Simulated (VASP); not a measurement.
# TaS2 (P6_3/mmc) in VASP: further runs

One crystal, TaS2, is run at these levels: LDA+U; tasks: single point.

All numbers are computed with VASP 6.6.1; they aren't measurements. Logs are shortened: lines on timing, memory, paths and dates and some standing lists are left out, and cuts for length are marked.

### 1 The crystal as given

It takes space group P6_3/mmc (No. 194, hexagonal). The conventional cell has a = 3.314 Å, b = 3.314 Å, c = 12.097 Å, α = 90.00°, β = 90.00°, γ = 120.00°. Ta (site symmetry -6m2) is surrounded by 6 S at 2.47 Å. S (site symmetry 3m) is surrounded by 3 Ta at 2.47 Å.

### 2 Single point, LDA+U, collinear spin, typed start

Input file INCAR:

```
SYSTEM = TaS2
  PREC = Accurate
  ENCUT = 520
  EDIFF = 1E-6
  ISMEAR = 0
  SIGMA = 0.05
  LREAL = .FALSE.
  LASPH = .TRUE.
  NELM = 150
  ALGO = Fast
  ISIF = 2
  LWAVE = .FALSE.
  LCHARG = .FALSE.
  ISPIN = 2
  MAGMOM = 1 1 0 0 0 0
  LORBIT = 11
  LMAXMIX = 4
  LDAU = .TRUE.
  LDAUTYPE = 1
  LDAUL = 2 -1
  LDAUU = 4 0
  LDAUJ = 0.9 0
  LDAUPRINT = 1
  NBANDS = 36
```

Input file KPOINTS:

```
Automatic mesh
0
G
  7 7 2
  0 0 0
```

Input file POSCAR:

```
TaS2
1.0
    3.3140005200      0.0000000000      0.0000000000
   -1.6570002600      2.8700086400      0.0000000000
    0.0000000000      0.0000000000     12.0969990500
Ta S
2 4
Direct
    0.0000000000      0.0000000000      0.2500000000
    0.0000000000      0.0000000000      0.7500000000
    0.3333333333      0.6666666667      0.1212000000
    0.6666666667      0.3333333333      0.6212000000
    0.3333333333      0.6666666667      0.3788000000
    0.6666666667      0.3333333333      0.8788000000
```

Potentials or basis: VASP PAW LDA potentials, release 64 (Ta_pv, S).

Started as:

```
$ cat potpaw_LDA.64/Ta_pv/POTCAR potpaw_LDA.64/S/POTCAR > POTCAR
$ mpirun -np 1 vasp_std > vasp.out
```

OUTCAR:

```text
SYSTEM = TaS2
   PREC = Accurate
   ENCUT = 520
   EDIFF = 1E-6
   ISMEAR = 0
   LREAL = .FALSE.
   LASPH = .TRUE.
   NELM = 150
   ISIF = 2
   ISPIN = 2
   LORBIT = 11

 ion  position               nearest neighbor table
   1  0.000  0.000  0.250-   3 2.47   5 2.47   3 2.47   5 2.47   3 2.47   5 2.47
   2  0.000  0.000  0.750-   4 2.47   6 2.47   4 2.47   6 2.47   4 2.47   6 2.47
   3  0.333  0.667  0.121-   1 2.47   1 2.47   1 2.47
   4  0.667  0.333  0.621-   2 2.47   2 2.47   2 2.47
   5  0.333  0.667  0.379-   1 2.47   1 2.47   1 2.47
   6  0.667  0.333  0.879-   2 2.47   2 2.47   2 2.47

  LATTYP: Found a hexagonal cell.
 ALAT       =     3.3140005200
 C/A-ratio  =     3.6502707157

  Lattice vectors:

 A1 = (   3.3140005200,   0.0000000000,   0.0000000000)
 A2 = (  -1.6570002600,   2.8700086400,   0.0000000000)
 A3 = (   0.0000000000,   0.0000000000,  12.0969990500)

Analysis of symmetry for initial positions (statically):
=====================================================================
 Subroutine PRICEL returns:
 Original cell was already a primitive cell.

 Routine SETGRP: Setting up the symmetry group for a
 hexagonal supercell.

 Subroutine GETGRP returns: Found 24 space group operations
 (whereof 12 operations were pure point group operations)
 out of a pool of 24 trial point group operations.

The static configuration has the point symmetry D_3d.
 The point group associated with its full space group is D_6h.

Analysis of symmetry for dynamics (positions and initial velocities):
=====================================================================
 Subroutine PRICEL returns:
 Original cell was already a primitive cell.

 Routine SETGRP: Setting up the symmetry group for a
 hexagonal supercell.

 Subroutine GETGRP returns: Found 24 space group operations
 (whereof 12 operations were pure point group operations)
 out of a pool of 24 trial point group operations.

The dynamic configuration has the point symmetry D_3d.
 The point group associated with its full space group is D_6h.

Analysis of structural, dynamic, and magnetic symmetry:
=====================================================================
 Subroutine PRICEL returns:
 Original cell was already a primitive cell.

 Routine SETGRP: Setting up the symmetry group for a
 hexagonal supercell.

 Subroutine GETGRP returns: Found 24 space group operations
 (whereof 12 operations were pure point group operations)
 out of a pool of 24 trial point group operations.

The overall configuration has the point symmetry D_3d.
 The point group associated with its full space group is D_6h.

 Subroutine INISYM returns: Found 24 space group operations
 (whereof 12 operations are pure point group operations),
 and found     1 'primitive' translations

----------------------------------------------------------------------------------------

                                     Primitive cell

  volume of cell :     115.0571

  direct lattice vectors                    reciprocal lattice vectors
     3.314000520  0.000000000  0.000000000     0.301750104  0.174215503  0.000000000
    -1.657000260  2.870008640  0.000000000     0.000000000  0.348431007  0.000000000
     0.000000000  0.000000000 12.096999050     0.000000000  0.000000000  0.082665130

  length of vectors
     3.314000520  3.314000521 12.096999050     0.348431007  0.348431007  0.082665130

  position of ions in fractional coordinates (direct lattice)
     0.000000000  0.000000000  0.250000000
     0.000000000  0.000000000  0.750000000
     0.333333333  0.666666667  0.121200000
[... 149 lines left out ...]
  o =  0.2568  v =  0.0000  0.0000  0.0000  0.0000  0.0000 -0.0000  0.0000  0.0000  1.0000  0.0000      0.0000  0.0000  0.0000  0.0000  0.0000  0.0000  0.0000  0.0000  0.0000  0.0000
  o =  0.2568  v =  0.0000  0.0000  0.0000  0.0000  0.0000  0.0000 -1.0000 -0.0000  0.0000 -0.0000      0.0000  0.0000  0.0000  0.0000  0.0000  0.0000  0.0000  0.0000  0.0000  0.0000
  o =  0.2569  v = -0.0000  0.0000  0.0000  1.0000  0.0000  0.0000  0.0000  0.0000  0.0000  0.0000      0.0000  0.0000  0.0000  0.0000  0.0000  0.0000  0.0000  0.0000  0.0000  0.0000
  o =  0.2569  v =  0.0000 -1.0000 -0.0000  0.0000 -0.0000  0.0000  0.0000  0.0000  0.0000  0.0000      0.0000  0.0000  0.0000  0.0000  0.0000  0.0000  0.0000  0.0000  0.0000  0.0000

atom =   2  type =  1  l = 2

 onsite density matrix

spin component  1

  0.2188  0.0000 -0.0000  0.0000 -0.0000
  0.0000  0.2569 -0.0000 -0.0000 -0.0000
 -0.0000 -0.0000  0.1821  0.0000  0.0000
  0.0000 -0.0000  0.0000  0.2569 -0.0000
 -0.0000 -0.0000  0.0000 -0.0000  0.2188

spin component  2

  0.2166 -0.0000 -0.0000  0.0000 -0.0000
 -0.0000  0.2568  0.0000 -0.0000  0.0000
 -0.0000  0.0000  0.1834 -0.0000  0.0000
  0.0000 -0.0000 -0.0000  0.2568 -0.0000
 -0.0000  0.0000  0.0000 -0.0000  0.2166

 occupancies and eigenvectors

  o =  0.1821  v = -0.0000  0.0000 -1.0000 -0.0000  0.0000  0.0000  0.0000  0.0000  0.0000  0.0000      0.0000  0.0000  0.0000  0.0000  0.0000  0.0000  0.0000  0.0000  0.0000  0.0000
  o =  0.1834  v =  0.0000  0.0000  0.0000  0.0000  0.0000 -0.0000  0.0000 -1.0000 -0.0000  0.0000      0.0000  0.0000  0.0000  0.0000  0.0000  0.0000  0.0000  0.0000  0.0000  0.0000
  o =  0.2166  v =  0.0000  0.0000  0.0000  0.0000  0.0000  0.9988 -0.0000  0.0000 -0.0000  0.0482      0.0000  0.0000  0.0000  0.0000  0.0000  0.0000  0.0000  0.0000  0.0000  0.0000
  o =  0.2166  v =  0.0000  0.0000  0.0000  0.0000  0.0000  0.0482  0.0000 -0.0000 -0.0000 -0.9988      0.0000  0.0000  0.0000  0.0000  0.0000  0.0000  0.0000  0.0000  0.0000  0.0000
  o =  0.2188  v =  0.9991  0.0000  0.0000 -0.0000  0.0434  0.0000  0.0000  0.0000  0.0000  0.0000      0.0000  0.0000  0.0000  0.0000  0.0000  0.0000  0.0000  0.0000  0.0000  0.0000
  o =  0.2188  v = -0.0434  0.0000  0.0000 -0.0000  0.9991  0.0000  0.0000  0.0000  0.0000  0.0000      0.0000  0.0000  0.0000  0.0000  0.0000  0.0000  0.0000  0.0000  0.0000  0.0000
  o =  0.2568  v =  0.0000  0.0000  0.0000  0.0000  0.0000  0.0000  0.0000  0.0000  1.0000  0.0000      0.0000  0.0000  0.0000  0.0000  0.0000  0.0000  0.0000  0.0000  0.0000  0.0000
  o =  0.2568  v =  0.0000  0.0000  0.0000  0.0000  0.0000  0.0000 -1.0000 -0.0000  0.0000 -0.0000      0.0000  0.0000  0.0000  0.0000  0.0000  0.0000  0.0000  0.0000  0.0000  0.0000
  o =  0.2569  v =  0.0000  0.0000 -0.0000  1.0000  0.0000  0.0000  0.0000  0.0000  0.0000  0.0000      0.0000  0.0000  0.0000  0.0000  0.0000  0.0000  0.0000  0.0000  0.0000  0.0000
  o =  0.2569  v =  0.0000  1.0000  0.0000 -0.0000  0.0000  0.0000  0.0000  0.0000  0.0000  0.0000      0.0000  0.0000  0.0000  0.0000  0.0000  0.0000  0.0000  0.0000  0.0000  0.0000

 number of electron      45.9999997 magnetization       0.0128364

 Free energy of the ion-electron system (eV)
  ---------------------------------------------------
  ext. energy  EPLUGINS =         0.00000000
  ---------------------------------------------------
  free energy    TOTEN  =       -45.57571680 eV

  energy without entropy =      -45.57130933  energy(sigma->0) =      -45.57351306

 E-fermi :   4.8355     XC(G=0): -10.8160

 val. band max:        4.8077969278   @ k =   0.2857   0.1429   0.0000
 cond. band min:       4.9430415663   @ k =   0.1429   0.1429   0.0000
 fundamental gap:      0.1352446385
 Fermi energy:         4.8354514994

 spin component 1

 k-point     1 :       0.0000    0.0000    0.0000
  band No.  band energies     occupation
      1     -30.1889      1.00000
      2     -30.1888      1.00000
      3     -30.0558      1.00000
      4     -30.0558      1.00000
      5     -30.0558      1.00000
      6     -30.0558      1.00000
[... 597 lines left out ...]
     34      11.5959      0.00000
     35      12.4972      0.00000
 Fermi energy:         4.8354514994

 spin component 2

 k-point     1 :       0.0000    0.0000    0.0000
  band No.  band energies     occupation
      1     -30.1891      1.00000
      2     -30.1890      1.00000
      3     -30.0531      1.00000
      4     -30.0531      1.00000
      5     -30.0530      1.00000
      6     -30.0530      1.00000
[... 597 lines left out ...]
     34      11.5963      0.00000
     35      12.5004      0.00000
 [bands above 35 left out]

------------------------ aborting loop because EDIFF is reached ----------------------------------------

  FORCE on cell =-STRESS in cart. coord.  units (eV):
  Direction    XX          YY          ZZ          XY          YZ          ZX
  --------------------------------------------------------------------------------------
  -------------------------------------------------------------------------------------
  Total       -0.6069983     -0.6069983     -0.3732556      0.0000000     -0.0000000      0.0000000
  in kB       -8.4524890     -8.4524890     -5.1976078      0.0000000     -0.0000000      0.0000000
  external PRESSURE =      -7.3675286 kB  Pullay stress =       0.0000000 kB

 VOLUME and BASIS-vectors are now :
 -----------------------------------------------------------------------------
  energy-cutoff  :      520.00
  volume of cell :      115.06
      direct lattice vectors                 reciprocal lattice vectors
     3.314000520  0.000000000  0.000000000     0.301750104  0.174215503  0.000000000
    -1.657000260  2.870008640  0.000000000     0.000000000  0.348431007  0.000000000
     0.000000000  0.000000000 12.096999050     0.000000000  0.000000000  0.082665130

 POSITION                                       TOTAL-FORCE (eV/Angst)
 -----------------------------------------------------------------------------------
      0.00000      0.00000      3.02425         0.000000     -0.000000      0.000000
      0.00000      0.00000      9.07275        -0.000000      0.000000      0.000000
     -0.00000      1.91334      1.46616        -0.000000      0.000000     -0.076833
      1.65700      0.95667      7.51466         0.000000      0.000000     -0.076833
     -0.00000      1.91334      4.58234        -0.000000     -0.000000      0.076833
      1.65700      0.95667     10.63084         0.000000     -0.000000      0.076833
 -----------------------------------------------------------------------------------
    total drift:                                0.000000      0.000000      0.000000

  FREE ENERGIE OF THE ION-ELECTRON SYSTEM (eV)
  ---------------------------------------------------
  free  energy   TOTEN  =       -45.5757168013 eV

  energy  without entropy=      -45.5713093258  energy(sigma->0) =      -45.57351306

 total charge

# of ion       s       p       d       tot
------------------------------------------
    1        0.312   6.228   2.219   8.760
    2        0.312   6.228   2.219   8.760
    3        1.350   2.383   0.000   3.732
    4        1.350   2.383   0.000   3.732
    5        1.350   2.383   0.000   3.732
    6        1.350   2.383   0.000   3.732
--------------------------------------------------
tot          6.025  21.986   4.439  32.450

 magnetization (x)

# of ion       s       p       d       tot
------------------------------------------
    1        0.000   0.000   0.002   0.002
    2        0.000   0.000   0.002   0.002
    3        0.000   0.000   0.000   0.000
    4        0.000   0.000   0.000   0.000
    5        0.000   0.000   0.000   0.000
    6        0.000   0.000   0.000   0.000
--------------------------------------------------
tot          0.000   0.000   0.004   0.005
```

Run time: 19 min. Hardware: 1 thread of Intel Xeon Platinum 8375C at 2.90GHz (Ice Lake), shared host; peak memory 0.27 GiB.

Results:

```
Free energy                                           : -45.5757 eV
Pressure                                              : -0.7 GPa
Largest force                                         : 0.077 eV/Å
Band gap on the k mesh                                : none (metal or under the smearing width)
Net moment                                            : 0.01 μB per cell
Valence electrons inside the program's atomic spheres : Ta 8.76; S 3.73
```

Forces on the atoms (eV/Å):
```
Ta   0.000  0.000  0.000
Ta   0.000  0.000  0.000
S    0.000  0.000 -0.077
S    0.000  0.000 -0.077
S    0.000  0.000  0.077
S    0.000  0.000  0.077
```

Stress tensor (GPa, compression positive):
```
-0.85  0.00  0.00
 0.00 -0.85  0.00
 0.00  0.00 -0.52
```

Levels at points of the mesh, in eV from the Fermi level:
Spin up:
| k point | band 19 | band 20 | band 21 | band 22 | band 23 | band 24 | band 25 | band 26 |
| --- | --- | --- | --- | --- | --- | --- | --- | --- |
| (0.00, 0.00, 0.00) | -1.35 | -1.31 | -1.31 | -0.28 | 0.68 | 1.77 | 3.14 | 3.14 |
| (0.00, 0.00, 0.50) | -1.33 | -1.33 | -1.33 | -1.33 | 1.45 | 1.45 | 3.19 | 3.19 |
Spin down:
| k point | band 18 | band 19 | band 20 | band 21 | band 22 | band 23 | band 24 | band 25 | band 26 | band 27 |
| --- | --- | --- | --- | --- | --- | --- | --- | --- | --- | --- |
| (0.00, 0.00, 0.00) | -1.35 | -1.35 | -1.31 | -1.31 | -0.28 | 0.67 | 1.77 | 3.15 | 3.15 | 3.32 |
| (0.00, 0.00, 0.50) | -1.63 | -1.33 | -1.33 | -1.33 | -1.33 | 1.45 | 1.45 | 3.20 | 3.20 | 3.20 |

Eigenvalues of the final occupation matrices:
```tsv
site	spin	trace	eigenvalues
site 1 d	1	1.13	0.18 0.22 0.22 0.26 0.26
site 1 d	2	1.13	0.18 0.22 0.22 0.26 0.26
site 2 d	1	1.13	0.18 0.22 0.22 0.26 0.26
site 2 d	2	1.13	0.18 0.22 0.22 0.26 0.26
```

Spin-orbit coupling is left out, which matters for the levels of Ta. The state reached can hang on the start; a lower one may exist.

### 3 Single point, LDA+U, collinear spin, zero start

Input file INCAR:

```
PREC     = Accurate       # precision mode
ENCUT    = 520            # plane-wave cutoff, eV
EDIFF    = 1E-6           # SCF threshold, eV
ISMEAR   = 0              # smearing method
SIGMA    = 0.05           # smearing width, eV
LREAL    = F              # projectors in reciprocal space
LASPH    = T              # aspherical terms in the spheres
NELM     = 150            # most SCF steps
ALGO     = Fast           # electronic algorithm
ISIF     = 2              # what is computed and relaxed
LWAVE    = F              # write WAVECAR
LCHARG   = F              # write CHGCAR
ISPIN    = 2              # spin polarisation
MAGMOM   = 0 0 0 0 0 0    # initial moments
LORBIT   = 11             # projections on sites
NUPDOWN  = 0.0            # fixed moment
LMAXMIX  = 4              # l up to which the mixer works
LDAU     = T              # DFT+U
LDAUTYPE = 1            
LDAUL    = 2 -1           # shell
LDAUU    = 4 0            # U, eV
LDAUJ    = 0.9 0        
LDAUPRINT= 1            
NBANDS   = 36             # bands
```

Input file KPOINTS:

```
regular mesh
0
Gamma
  7 7 2
```

POSCAR is that of step 2.

Potentials or basis: VASP PAW LDA potentials, release 64 (Ta_pv, S).

Started as:

```
$ cat potpaw_LDA.64/Ta_pv/POTCAR potpaw_LDA.64/S/POTCAR > POTCAR
$ mpirun -np 1 vasp_std > vasp.out
```

Wall time 2.5 min (1 thread of Intel Xeon Platinum 8375C at 2.90GHz (Ice Lake), shared host); peak memory 0.27 GiB.

It converged, with:

- Free energy: -45.5757 eV
- Pressure: -0.7 GPa
- Largest force: 0.078 eV/Å
- Net moment: 0.00 μB per cell
- Valence electrons inside the program's atomic spheres: Ta 8.76; S 3.73

Forces in eV/Å, atoms in the order of the input:
```
Ta   0.000  0.000  0.000
Ta   0.000  0.000  0.000
S    0.000  0.000 -0.078
S    0.000  0.000 -0.078
S    0.000  0.000  0.078
S    0.000  0.000  0.078
```

Stress tensor (GPa, compression positive):
```
-0.87  0.00  0.00
 0.00 -0.87  0.00
 0.00  0.00 -0.40
```

Eigenvalues of the final occupation matrices:
| site | spin | trace | eigenvalues |
| --- | --- | --- | --- |
| site 1 d | 1 | 1.13 | 0.18 0.22 0.22 0.26 0.26 |
| site 1 d | 2 | 1.13 | 0.18 0.22 0.22 0.26 0.26 |
| site 2 d | 1 | 1.13 | 0.18 0.22 0.22 0.26 0.26 |
| site 2 d | 2 | 1.13 | 0.18 0.22 0.22 0.26 0.26 |

Caveat: the total moment is fixed, so each spin has its own Fermi level. Spin-orbit coupling is left out, which matters for the levels of Ta.
